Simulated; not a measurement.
From input file to script: SnS, space group P-1.

```yaml
crystal:
  lattice:
    - [4.086628, 0.0, 0.0]
    - [0.000636, 4.089161, 0.0]
    - [0.125478, 1.537348, 10.847125]
  atoms:
    - { symbol: Sn, position: [0.25771, 0.30376000000000003, 0.365622] }
    - { symbol: Sn, position: [0.7422899999999999, 0.69624, 0.634378] }
    - { symbol: S, position: [0.246912, 0.21235400000000001, 0.600382] }
    - { symbol: S, position: [0.753088, 0.787646, 0.399618] }
basis:
  ecutwfc: 476.19925930478996
kpoints:
  mp_grid:
    grid: [4, 4, 2]
hamiltonian:
  xc: lda
scf:
  occupations:
    method: fixed
```

`robust_sns.py`:
```python
# -*- coding: utf-8 -*-
"""Stop the SCF of SnS from a callback once the residual is small."""

import dft
from pymatgen.core import Lattice, Structure
from pymatgen.io.ase import AseAtomsAdaptor

pmg_structure = Structure(
    Lattice([[4.086628, 0.0, 0.0], [0.000636, 4.089161, 0.0], [0.125478, 1.537348, 10.847125]]),
    ["Sn", "Sn", "S", "S"],
    [
        [0.25771, 0.30376, 0.365622],
        [0.74229, 0.69624, 0.634378],
        [0.246912, 0.212354, 0.600382],
        [0.753088, 0.787646, 0.399618],
    ],
)
system = dft.Crystal.from_ase(AseAtomsAdaptor.get_atoms(pmg_structure))

job = system.calculation()
job = job.functional(dft.Functional.LDA)
job = job.occupations("Fixed").basis(35 * dft.Ry)
job = job.kpoints(mesh=(4, 4, 2))

token = dft.CancelToken()


def watch(event):
    if event["event"] == "scf_iter":
        row = event["data"]
        print(f"iteration {row['iter']:2d}  Harris-Foulkes {row['harris_foulkes_ev']:.5f} eV  residual {row['dr2_ev']:.2e} eV")
        if row["dr2_ev"] < 1e-2:
            token.cancel()


try:
    job.session().plan().execute(on_event=watch, cancel=token)
    print("finished before the stop was seen")
except dft.CancelledError:
    print("stopped by the token")
```

```console
$ python robust_sns.py
iteration  1  Harris-Foulkes -13499.55928 eV  residual 7.14e-02 eV
iteration  2  Harris-Foulkes -13499.53821 eV  residual 8.36e-03 eV
stopped by the token
```

Absolute energies stand on the zero of these potentials, so only differences at equal settings mean something. A total without «per atom» is that of the cell as typed. The structure comes from a database of computed cells and needn't be a stable or known phase. Run time: 3.4 s on 1 thread of Arm Neoverse N1, on a shared host, peak memory 0.5 GiB.

(A comment or docstring line of the script was reworded after the run, the code is as it ran; lines on the test bed's own set-up are left out of the output.)
